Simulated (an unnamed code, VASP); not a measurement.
## Al2O3 (Corundum): VASP beside the unnamed code

```
Al O
1.0
     2.37947    1.37379    4.33176
    -2.37947    1.37379    4.33176
     0.00000   -2.74757    4.33176
Al O
4 6
Direct
  0.35192 0.35192 0.35192
  0.14808 0.14808 0.14808
  0.64808 0.64808 0.64808
  0.85192 0.85192 0.85192
  0.55634 0.94366 0.25000
  0.25000 0.55634 0.94366
  0.94366 0.25000 0.55634
  0.44366 0.05634 0.75000
  0.75000 0.44366 0.05634
  0.05634 0.75000 0.44366
```

Alike in both runs: functional r2SCAN; k mesh 6 × 6 × 6; occupations gaussian, width 0.02 eV; no spin polarisation.

The unnamed code relaxed the structure, and its values are those at the end. VASP's run is a single point on that final structure, the one shown.

|  | VASP | unnamed code |
| --- | --- | --- |
| version | VASP 6.6.1 | unnamed code |
| potentials or method | VASP PAW PBE potentials, release 64 (Al, O) | scalar-relativistic, plane waves, PAW |
| plane-wave cutoff (eV) | 520 | 500 |
| valence electrons in the cell | 48 | 48 |

```tsv
	VASP	unnamed code	unnamed code less VASP
gap on the k mesh at the Fermi level (eV)	7.15	7.14	-0.017
least direct gap on the mesh (eV)	7.15	7.14	-0.017
pressure (GPa)	-0.5	0.0	+0.50
rms of the force components (eV/Å)	0.009	0.002	-0.0073
```

Caveats: the PAW data sets were made with another functional, which shifts forces and pressure a little (VASP). A k mesh can miss the band edges. r2SCAN opens gaps a little over a GGA but as a rule still falls short of measured ones.

Run times:

|  | VASP | unnamed code |
| --- | --- | --- |
| wall time | not given | 24 s |
| run on | 1 core | 4 threads |
| processor | AMD EPYC 9R45 (Zen 5) | Intel Xeon at 2.7 GHz |
| launch command | `mpirun -np 1 vasp_std > vasp.out` | `dft run input.yaml --threads 4 --pin off --max-ram 10240MiB --backend cpu --events-out ev --progress --plain --runs-dir out` |

Each run was timed once on a shared host, so it is rough. The unnamed code's time covers its whole relaxation, of 5 steps. The unnamed code was a development build.
